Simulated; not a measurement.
Comparing structures of Y2S3

Level of theory: DFT PBE, scalar-relativistic, plane waves, PAW. Settings: cutoff 420 eV, Γ-centred meshes no coarser than 0.19 Å⁻¹ for metals and 0.3 Å⁻¹ for insulators (2π included), Gaussian smearing.

Temperature and zero-point effects are left out. Only the structures computed here compete, so a lower one can exist. The k mesh leaves about 4 meV/atom of noise in metals.  Against the elements the lowest lies at -2.11 eV/atom.

3 of the 4 relaxed structures, chosen for unlike contacts. Contacts of a pair count up to 1.25 times its shortest distance.

| cell | type or group | contacts | shortest Y–S (Å) | V (Å³/atom) | gap on mesh (eV) |
| --- | --- | --- | --- | --- | --- |
| A | P2_1/m | Y: 9 Y + 6.5 S; S: 4.3 Y | 2.64 | 24.00 | 1.50 |
| B | A-type sesquioxide | Y: 12 Y + 7 S; S: 4.7 Y | 2.65 | 23.55 | 1.78 |
| C | Pn-3m | Y: 12 Y + 6 S; S: 4 Y | 2.78 | 26.56 | 0.00 |

Ewald sums with the formal charges Y +3, S -2 on these cells give, over the lowest: A 0.00, B 0.09, C 0.65 eV/atom.

Task: Does density functional theory give the same order, and if not, why?

Result: It gives A (P2_1/m) 0, B (A-type sesquioxide) 108, C (Pn-3m) 444 meV/atom. Both put A first.

Timing: 8 of the runs behind this (inputs of 2 to 32 atoms) needed 7.2 s to 4.8 min of wall time each (median 46 s), on 1 to 10 threads of various Arm Neoverse and Intel Xeon processors (where recorded). Some hosts were shared, so the times are rough. The program was a development build.
